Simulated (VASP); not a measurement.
# SnS₂: convergence, change of the density on joining parts

SnS₂, P-3m1 (no. 164), 3 atoms in the cell. PBE, change of the density when parts are joined; PAW potentials Sn_d, S (PBE set). VASP 6.6.1.

Wanted: electrons moved within 0.01 per cell; change half way within 0.002 e/Å³.

Parts: the Sn atoms and the rest.

The series start from Cutoff ENCUT (eV): 500; k mesh: 6 × 6 × 4; PREC: Accurate. Each series keeps the choices made before it, and each single choice may use up half of a tolerance. Times cover all steps of a run.

## Cutoff ENCUT (eV)

| Cutoff ENCUT (eV) | Electrons moved (per cell) | Change half way, largest deviation (e/Å³) |
|---|---|---|
| 250 | 0.803 | 0.0025 |
| 300 | 0.804 | 0.0007 |
| 350 | 0.803 | 0.0003 |
| 400 | 0.803 | 0.0001 |
| 500 | 0.803 | 0.0001 |
| 600 | 0.803 | 0.0001 |
| 750 (reference) | 0.803 | 0.0000 |

Chosen: 300, the loosest value from which every tighter one stays within half of the tolerance.

## k mesh

| k mesh | Electrons moved (per cell) | Change half way, largest deviation (e/Å³) |
|---|---|---|
| 3 × 3 × 2 | 0.874 | 0.0098 |
| 4 × 4 × 2 | 0.810 | 0.0101 |
| 5 × 5 × 3 | 0.820 | 0.0008 |
| 6 × 6 × 4 | 0.804 | 0.0015 |
| 8 × 8 × 4 | 0.803 | 0.0010 |
| 10 × 10 × 5 | 0.804 | 0.0008 |
| 12 × 12 × 7 (reference) | 0.803 | 0.0000 |

Chosen: 8 × 8 × 4.

## PREC

| PREC | Electrons moved (per cell) | Change half way, largest deviation (e/Å³) |
|---|---|---|
| Accurate | 0.803 | 0.0000 |
| Normal | 0.803 | 0.0000 |
| Single | 0.803 | 0.0000 |

Chosen: Normal; it ran faster than the first row here, though the host's load varied.

## All choices together

| Input | Electrons moved (per cell) | Change half way, largest deviation (e/Å³) |
|---|---|---|
| program defaults but ENCUT = 400, k points 0.5 per Å apart (naive) | 0.819 | 0.0097 |
| chosen settings | 0.803 | 0.0013 |
| reference settings throughout | 0.802 | 0.0000 |

The tolerance is met.

Values of the reference run: Change half way: 0.098, -0.00933, -0.02925 e/Å³.

## The input

INCAR.step1:
```
  PREC = Normal
  ENCUT = 300
  EDIFF = 1E-6
  ISMEAR = 0
  SIGMA = 0.02
  LASPH = True
  LREAL = False
  ALGO = Normal
  NELM = 120
  LWAVE = False
  LCHARG = True
  NBANDS = 20
  KPAR = 4
  GGA = PE
```

INCAR.step2, as INCAR.step1 but for:
```
- SIGMA = 0.02
- NBANDS = 20
+ SIGMA = 0.05
```

KPOINTS:
```
Automatic mesh
0
Gamma
  8 8 4
  0 0 0
```

POSCAR.step1:
```
SnS2
1.0
    3.6390000000      0.0000000000      0.0000000000
   -1.8195000000      3.1514664444      0.0000000000
    0.0000000000      0.0000000000      5.8680000000
Sn S
1 2
Direct
    0.0000000000      0.0000000000      0.0000000000
    0.6666666667      0.3333333333      0.7500000000
    0.3333333333      0.6666666667      0.2500000000
```

POSCAR.step2:
```
Sn
1.0
    3.6390000000      0.0000000000      0.0000000000
   -1.8195000000      3.1514664444      0.0000000000
    0.0000000000      0.0000000000      5.8680000000
Sn
1
Direct
    0.0000000000      0.0000000000      0.0000000000
```

POSCAR.step3:
```
S
1.0
    3.6390000000      0.0000000000      0.0000000000
   -1.8195000000      3.1514664444      0.0000000000
    0.0000000000      0.0000000000      5.8680000000
S
2
Direct
    0.6666666667      0.3333333333      0.7500000000
    0.3333333333      0.6666666667      0.2500000000
```

Commands (each step's output is kept before the next begins):
```
cat potpaw_PBE.64/Sn_d/POTCAR potpaw_PBE.64/S/POTCAR > POTCAR
cp INCAR.step1 INCAR
cp POSCAR.step1 POSCAR
mpirun -np 4 vasp_std > vasp.out
cat potpaw_PBE.64/Sn_d/POTCAR > POTCAR
rm WAVECAR CHGCAR CHG
cp INCAR.step2 INCAR
cp POSCAR.step2 POSCAR
mpirun -np 4 vasp_std > vasp.out
cat potpaw_PBE.64/S/POTCAR > POTCAR
rm WAVECAR CHGCAR CHG
cp POSCAR.step3 POSCAR
mpirun -np 4 vasp_std > vasp.out
```

Limits: the parts are computed at the places that they have in the crystal, without relaxing.

The chosen input took VASP 6.6.1 12 s on 4 cores (Intel Xeon Platinum 8259CL @ 2.50GHz (Skylake/Cascade Lake)), a shared host.

## An input that fails: ENCUT = 300 for the parts alone (steps 2 and 3), whose density grids then differ from the whole's

It ends without the result that was asked for.

Changes against the starting input:
```
(steps 2 and 3)
- ENCUT = 500
+ ENCUT = 300
```
